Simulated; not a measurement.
Runs of the program on BaSn5. It takes space group P6/mmm (No. 191, hexagonal). Conventional cell: a = 5.387 Å, b = 5.387 Å, c = 7.313 Å, α = 90.00°, β = 90.00°, γ = 120.00°. Ba (site symmetry 6/mmm) is surrounded by 14 Sn at 3.66 to 3.79 Å. Around Sn (site symmetry 3m) lie 4 Sn at 2.98 to 3.11 Å. Around Sn (site symmetry 6/mmm) lie 12 Sn at 3.45 Å and 2 Ba at 3.66 Å. The cell is a database's computed one.

```tsv
level	cutoff (eV)	gap on the mesh (eV)	pressure (GPa)	relaxed volume (Å³/atom)
PBE	420	none	0.0	(a)
PBEsol	420	none	0.0	29.11
BLYP	420	none	0.0	(b)
LDA	420	none	0.0	28.22
RPBE	420	none	0.0	32.17
r2SCAN	500	none	0.0	30.47
revPBE	420	none	0.0	31.82
```

Alike in all rows: task relaxation of cell and atoms; potentials or basis built-in PAW; no spin polarisation; cell relaxed; k mesh 6 × 6 × 4; smearing fermi-dirac 0.05 eV.

Problem. Fill in the values left out.

Solution. (a) 30.94; (b) 33.89.

Caveats: the plane-wave basis is chosen anew once the cell has moved, so the energies of steps on either side of that aren't comparable; the PAW data sets come from PBE, with cores solved anew for the run's functional, which leaves a small shift of forces and pressure (some runs).

A k mesh can miss the band edges, and the runs leave out spin-orbit coupling on Ba, Sn.

A gap of «none» marks a metal or a gap under the smearing width.

Wall-clock times with 6 atoms in the input: PBE cell relaxation, 25 s; revPBE cell relaxation, 26 s; RPBE cell relaxation, 26 s; LDA cell relaxation, 31 s; PBEsol cell relaxation, 34 s; BLYP cell relaxation, 36 s; r2SCAN cell relaxation, 64 s. They ran on 2 threads of Arm Neoverse V2. The times give a sense of scale, and aren't a controlled comparison. The hosts were shared, and the program was a development build.
